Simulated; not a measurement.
The system is KNi2S2.

```
Ni K S
1.0
    -1.89550    1.89550    6.41450
     1.89550   -1.89550    6.41450
     1.89550    1.89550   -6.41450
Ni K S
2 1 2
Direct
  0.25000 0.75000 0.50000
  0.75000 0.25000 0.50000
  0.00000 0.00000 0.00000
  0.64000 0.64000 0.00000
  0.36000 0.36000 0.00000
```

Base run:

```yaml
Program: an electronic-structure code
Functional: LDA
Potentials_or_basis: built-in PAW
Cutoff: 420 eV
Density_cutoff: 1680 eV
k_mesh: 10 × 10 × 10
Occupations: fermi-dirac, width 0.05 eV
Spin: collinear spin, ferromagnetic start
Starting_moments: "[1.0, 1.0, 0.0, 0.0, 0.0] μB"
```

Its results: band gap on the k mesh none (metal or under the smearing width); pressure -10.6 GPa; net moment 2.17 μB per cell; site moments Ni +0.84; K +0.01; S +0.16 μB; largest force 1.853 eV/Å.

Task: The run is repeated on the same cell with these changes: functional from LDA to r2SCAN; cutoff from 420 eV to 500 eV; density cutoff from 1680 eV to 2000 eV. What comes out?

Result: Band gap on the k mesh none (metal or under the smearing width); pressure -4.4 GPa; net moment 2.99 μB per cell; site moments Ni +1.17; K +0.01; S +0.26 μB; largest force 1.331 eV/Å.

Caveats: the PAW data sets come from PBE, with cores solved anew for the run's functional, which leaves a small shift of forces and pressure; forces of over 1 eV/Å show positions far from the minimum, so gaps and moduli don't describe the material at rest; the magnetic or orbital state may not be the lowest (some runs).

Not every run made on this cell is shown here.

Wall-clock times with 5 atoms in the input: LDA band structure, 43 s on 2 threads of Intel Xeon Platinum 8375C (Ice Lake); r2SCAN band structure, 56 s on 2 threads of Intel Xeon 6975P-C (Granite Rapids). Launch command: `dft run input.yaml --threads 2 --pin off --max-ram 5632MiB --backend cpu --events-out ev --progress --plain --runs-dir out`. This isn't a like-for-like benchmark. The hosts were shared, so the times are rough. The program was a development build.
